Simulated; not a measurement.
# Donors, acceptors and traps in PtSe₂ (P-3m1)

Plane-wave DFT, PBE, scalar-relativistic PAW potentials, cutoff 420 eV, no spin-orbit coupling; collinear spin where a cell may carry moments. Host PtSe₂ (P-3m1), Kohn–Sham gap 0.82 eV. Supercells of the given numbers of host atoms, atoms relaxed at the host's cell, one site and start each; cells this small leave errors of tenths of an eV. Charged cells carry image-charge and alignment terms; levels count from the valence band top.

| defect | host atoms | levels between neighbouring charges (eV) |
| --- | --- | --- |
| Cu on a Pt site (a) | 27 | (+1/0) at the valence top, (0/-1) 0.57 |
| Pt on a Se site (d) | 27 | (+1/0) under the valence top, (0/-1) over the conduction bottom |
| Ti on a Pt site (a) | 27 | (+1/0) at the valence top, (0/-1) over the conduction bottom |
| Mn on a Pt site (a) | 48 | (+1/0) under the valence top, (0/-1) over the conduction bottom |

Q: Which charge does each defect take with the Fermi level 0.1 eV inside either band edge, and what does it do to the carriers?

A: A charge q is lowest where E(q) + qE_F is least, so a level marks the Fermi energy at which two charges cost the same; where a level to a lower charge lies under the one before it, the charge between is skipped.
- Cu on a Pt site (a): 0 near the valence top, -1 near the conduction bottom; deep acceptor (the potential alignment is flagged as doubtful, which leaves tenths of an eV).
- Pt on a Se site (d): 0 near the valence top, 0 near the conduction bottom; neutral across this gap.
- Ti on a Pt site (a): 0 near the valence top, 0 near the conduction bottom; neutral across this gap.
- Mn on a Pt site (a): 0 near the valence top, 0 near the conduction bottom; neutral across this gap.

Only the charges computed compete, so others of either sign may be missing and a defect may be amphoteric. A level outside the gap means that the carrier costs less in a host band than on the defect. Shallow levels can't be resolved in cells this small, and a functional that widens the gap moves the band edges away from deep levels, so a level near an edge here may be deep in the real crystal.

Spin-orbit coupling, left out, matters for the members with heavy elements.

Cost: about 280 core-minutes for the runs cited, on Oxide Virtual Turin-like Processor (Zen 5), Arm Neoverse V2, Intel Xeon 6975P-C (Granite Rapids) and other processors (shared hosts).